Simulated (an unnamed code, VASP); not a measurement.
Given: the input of a run of the unnamed code on NiO2.

input.yaml

```yaml
crystal:
  lattice:
    - [2.4855101772, -1.4346462218, 0.0]
    - [2.4855101772, 1.4346462218, 0.0]
    - [-1.6388464064, 0.0, 4.614059755]
  atoms:
    - { symbol: Ni, position: [0.0, 0.0, 0.0], spin: 1.0 }
    - { symbol: O, position: [0.262, 0.262, 0.769] }
    - { symbol: O, position: [0.738, 0.738, 0.231] }
hamiltonian:
  xc: pbe
  pseudopotentials: { kind: paw }
magnetization:
  spin_polarized: true
kpoints:
  mp_grid: { grid: [11, 11, 6] }
scf:
  occupations: { method: fermi_dirac, width: 0.05 }
output:
  forces: true
  stress: true
  eigenvalues: true
```

Potentials or basis: unnamed-code PAW.

Run with:

```console
$ dft run input.yaml --threads 2 --pin off --max-ram 5120MiB --backend cpu --events-out ev --progress --plain --runs-dir out
```

Problem. Translate it to VASP 6.6.1. Potentials there: VASP PAW PBE potentials, release 64 (Ni, O).

Solution. As run (the cutoff follows the program's own potentials):

The input INCAR:

```
PREC = Accurate ; ENCUT = 520
EDIFF = 1E-7 ; ISMEAR = -1
SIGMA = 0.05 ; LREAL = F
LASPH = T ; NELM = 150
ALGO = Normal ; ISIF = 2
LWAVE = F ; LCHARG = F
ISPIN = 2 ; MAGMOM = 1 0 0
LORBIT = 11 ; LMAXMIX = 4
GGA = PE ; NBANDS = 22
```

The input KPOINTS:

```
Automatic mesh
0
Gamma
  11 11 6
```

Contents of POSCAR:

```
NiO2
1.0
    2.4855101772     -1.4346462218      0.0000000000
    2.4855101772      1.4346462218      0.0000000000
   -1.6388464064      0.0000000000      4.6140597550
Ni O
1 2
Direct
    0.0000000000      0.0000000000      0.0000000000
    0.2620000000      0.2620000000      0.7690000000
    0.7380000000      0.7380000000      0.2310000000
```

Potentials or basis: VASP PAW PBE potentials, release 64 (Ni, O).

Run with:

```bash
$ cat potpaw_PBE.64/Ni/POTCAR potpaw_PBE.64/O/POTCAR > POTCAR
$ mpirun -np 1 vasp_std > vasp.out
```

Both were run:

|  | VASP | unnamed code | unnamed code less VASP |
| --- | --- | --- | --- |
| gap on the k mesh at the Fermi level (eV) | 0.67 | 0.70 | +0.027 |
| least direct gap on the mesh (eV) | 0.80 | 0.83 | +0.026 |
| pressure (GPa) | -17.1 | -17.7 | -0.57 |
| largest component of the traceless stress (GPa) | 2.84 | 2.75 | -0.089 |
| rms of the force components (eV/Å) | 1.020 | 1.055 | +0.0358 |
| net moment per atom (μB) | 0.00 | 0.00 | 0.000 |

Atom by atom the forces differ by 0.036 eV/Å (rms over components). With one functional, cell and mesh, what is left measures potentials, basis and numerics. The two sets of potentials don't hold the same shells in valence.

Caveats: forces of over 1 eV/Å show positions far from the minimum, so gaps and moduli don't describe the material at rest; an odd mesh through Γ misses points on the zone boundary, where band edges often lie (VASP); odd divisions of the mesh miss points on the zone boundary, where band edges often lie, so the gap on the mesh can be too wide (unnamed code); the pressure holds a Pulay correction of +0.8 GPa for the finite cutoff (unnamed code); the starting moments weren't kept (unnamed code).

Run times:

|  | unnamed code | VASP |
| --- | --- | --- |
| wall time | 17 s | not given |
| run on | 2 threads | 1 core |
| processor | Intel Xeon at 2.7 GHz | Intel Xeon Platinum 8488C (Sapphire Rapids) |
| launch command | `dft run input.yaml --threads 2 --pin off --max-ram 5120MiB --backend cpu --events-out ev --progress --plain --runs-dir out` | `mpirun -np 1 vasp_std > vasp.out` |

Each time is that of a single run on a host shared with other jobs, which can slow it. A run may also have computed things that aren't shown. The unnamed code was a development build. These times show the scale of the cost.
